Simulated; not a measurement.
# An input for Rh

The cell (1 atom) is Rh as an experimental structure (space group Fm-3m). Source: COD entry 1534917, which need not be the ambient phase.

Level of theory: development build ahead of 0.2.0, DFT, PBE, PAW, plane waves, scalar-relativistic.

```yaml
crystal:
  lattice:
    - [0.0, 1.915, 1.915]
    - [1.915, 0.0, 1.915]
    - [1.915, 1.915, 0.0]
  atoms:
    - { symbol: Rh, position: [0.0, 0.0, 0.0] }
hamiltonian:
  xc: pbe
  pseudopotentials: { kind: paw }
basis:
  ecutwfc: 420
kpoints:
  mp_grid: { grid: [14, 14, 14] }
scf:
  occupations: { method: fermi_dirac, width: 0.05 }
  lower_state_search: "off"
  mixing: { beta: -0.3 }
output:
  forces: true
  stress: true
```

The run was started with:
```sh
dft run input.yaml --threads 2 --pin off --max-ram 5120MiB --backend cpu --events-out ev --progress --plain --runs-dir out
```

Machine: 2 threads of Arm Neoverse N1, with other jobs on the host.

Problem. Does the program run this input?

Solution. No, it refuses it: invalid value for `scf.mixing.beta`: must be finite and in (0, 1]; got -0.3

Problem. What has to change?

Solution. The fault: negative β. The mixing step has to be positive. Without it the same cell converges in 6 iterations, with no gap on the k-mesh.
